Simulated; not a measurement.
# BaAu2: one contact scaled

One table from this session's results is given with a row withheld; the runs are named, their logs left out.

Method: DFT PBE, with the methods named in each step.

2 further runs of the same task are left out: 2 that didn't finish.

## Starting point

Symmetry: P6/mmm, No. 191, hexagonal system. Conventional cell: a = 4.860 Å, b = 4.860 Å, c = 4.214 Å, α = 90.00°, β = 90.00°, γ = 120.00°. Ba (site symmetry 6/mmm) is surrounded by 12 Au at 3.51 Å. Au (site symmetry -6m2) has 3 Au at 2.81 Å as nearest neighbours.

As a file:

```cif
data_structure
_symmetry_space_group_name_H-M 'P 1'
_symmetry_Int_Tables_number 1
_cell_length_a 4.8604
_cell_length_b 4.8604
_cell_length_c 4.2141
_cell_angle_alpha 90.000
_cell_angle_beta 90.000
_cell_angle_gamma 120.000
_cell_volume 86.21
loop_
_atom_site_label
_atom_site_type_symbol
_atom_site_fract_x
_atom_site_fract_y
_atom_site_fract_z
_atom_site_occupancy
Ba1 Ba 0.00000 0.00000 0.00000 1
Au1 Au 0.66667 0.33333 0.50000 1
Au2 Au 0.33333 0.66667 0.50000 1
```

Atoms are numbered in the order of the input: Ba1, Au2, Au3.

Set-up of the first run:

input.yaml reads:

```yaml
crystal:
  lattice:
    - [4.860429713, 0.0, 0.0]
    - [-2.4302148565, 4.2092556047, 0.0]
    - [0.0, 0.0, 4.21405524]
  atoms:
    - { symbol: Ba, position: [0.0, 0.0, 0.0] }
    - { symbol: Au, position: [0.6666666667, 0.3333333333, 0.5] }
    - { symbol: Au, position: [0.3333333333, 0.6666666667, 0.5] }
kpoints:
  mp_grid: { grid: [7, 7, 7] }
scf:
  occupations: { method: fermi_dirac, width: 0.05 }
hamiltonian:
  xc: pbe
  pseudopotentials: { kind: paw }
output:
  forces: true
  stress: true
  eigenvalues: true
  efg: { contact_densities: true }
  populations: true
```

The run is started by

```bash
$ dft run input.yaml --threads 1 --pin off --max-ram 3072MiB --backend cpu --events-out ev --progress --plain --runs-dir out
```

Among the steps run: Shortest bond scaled by 1, PAW; Shortest bond scaled by 1.1, PAW; Shortest bond scaled by 0.82, PAW; Shortest bond scaled by 0.76, PAW; Shortest bond scaled by 0.58, PAW; Shortest bond scaled by 0.58, PAW (source dft).

One table of the session follows, with a row left open; its other results are not shown here.

| method | length (Å) | F from the given length (eV/cell) | force along the bond (eV/Å) | pressure (GPa) | largest force (eV/Å) |
| --- | --- | --- | --- | --- | --- |
| PAW | 1.628 | 26.494 | 109.448 | 111.74 | 109.448 |
| PAW | 2.133 | 2.784 | 14.028 | 17.69 | 14.028 |
| PAW | 2.301 | 1.123 | 6.552 | 8.39 | 6.552 |
| PAW | 2.806 | 0.000 | 0.000 | 0.70 | 0.000 |
| PAW | 3.087 | ? | ? | ? | ? |
| PAW (source dft) | 1.628 | – | 110.988 | 113.48 | 110.988 |

Q: Estimate the row for PAW, 3.087 from the others.

The run gave: F from the given length (eV/cell): 0.116; force along the bond (eV/Å): -0.730; pressure (GPa): 1.87; largest force (eV/Å): 0.730.

Limits of these values: Warnings in the runs' records: gradients without spin orbit.

Time and hardware: 6 timed runs behind this (inputs of 3 atoms) took 7.2 to 17 s of wall time each (median 12 s), on one thread of Arm Neoverse V2. The hosts were shared, so the times are rough. The program was a development build.
